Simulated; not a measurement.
Li2HfN2 (P-3m1) from a database of computed structures was relaxed with 4 functionals in a plane-wave code, cell and atoms free, the symmetry of the start kept (meshes: PBE 12×12×4, r2SCAN 12×12×4, PBEsol 12×12×4, LDA 12×12×4). The values are computed, spin-unpolarised, and not measurements.

The PBE result:
```yaml
crystal:
  lattice:
    - [3.25847, 0.00000, 0.00000]
    - [-1.62924, 2.82192, 0.00000]
    - [0.00000, 0.00000, 5.46865]
  atoms:
    - { symbol: Li, position: [0.66667, 0.33333, 0.38180] }
    - { symbol: Li, position: [0.33333, 0.66667, 0.61820] }
    - { symbol: Hf, position: [0.00000, 0.00000, 0.00000] }
    - { symbol: N, position: [0.66667, 0.33333, 0.77837] }
    - { symbol: N, position: [0.33333, 0.66667, 0.22163] }
```

The symmetry is P-3m1 (No. 164, trigonal); conventional cell a = 3.258 Å, c = 5.469 Å, 10.06 Å³ an atom. Li is surrounded by 4 N at 2.08–2.17 Å; Hf is surrounded by 6 N at 2.24 Å; N is surrounded by 4 Li at 2.08–2.17 Å and 3 Hf at 2.24 Å.

**Question.** Order the functionals by the relaxed volume, smallest first.
A. r2SCAN
B. PBE
C. PBEsol
D. LDA

**Answer.** D (9.46 Å³/atom), C (9.78 Å³/atom), A (9.88 Å³/atom), B (10.06 Å³/atom).

**Question.** How does the cell change with LDA?

**Answer.** a = 3.199 Å, c = 5.335 Å; the volume differs by -6.0 % from PBE's. Li has 4 N at 2.03–2.10 Å; Hf has 6 N at 2.20 Å; N has 4 Li at 2.03–2.10 Å and 3 Hf at 2.20 Å.

**Question.** How does the cell change with r2SCAN?

**Answer.** a = 3.244 Å, c = 5.423 Å; the volume differs by -1.7 % from PBE's. Around Li lie 4 N at 2.07–2.14 Å; around Hf lie 6 N at 2.23 Å; around N lie 4 Li at 2.07–2.14 Å and 3 Hf at 2.23 Å.

**Question.** Held at the r2SCAN cell, what mean stress do LDA and PBE find, and does its sign point to their own minimum?

**Answer.** Yes. LDA -7.23 GPa, and its relaxed volume is -4.3 % from r2SCAN's; PBE +2.87 GPa, and its relaxed volume is +1.8 % from r2SCAN's. Compression counts positive, so a positive stress asks for a larger cell.

Wall times with 5 atoms in the input: PBE band structure, 1.4 s; LDA single point, 1.7 s; PBEsol relaxation, 5.7 s; PBE relaxation, 6.3 s; LDA relaxation, 6.4 s; r2SCAN relaxation, 8.2 s. They ran on 4 threads of Intel Xeon 6975P-C (Granite Rapids). Launch command: `dft run input.yaml --threads 4 --pin off --max-ram 5529MiB --backend cpu --events-out ev --progress --plain --runs-dir out`. Each time covers all that its run computed. The hosts were shared, and the program was a development build.
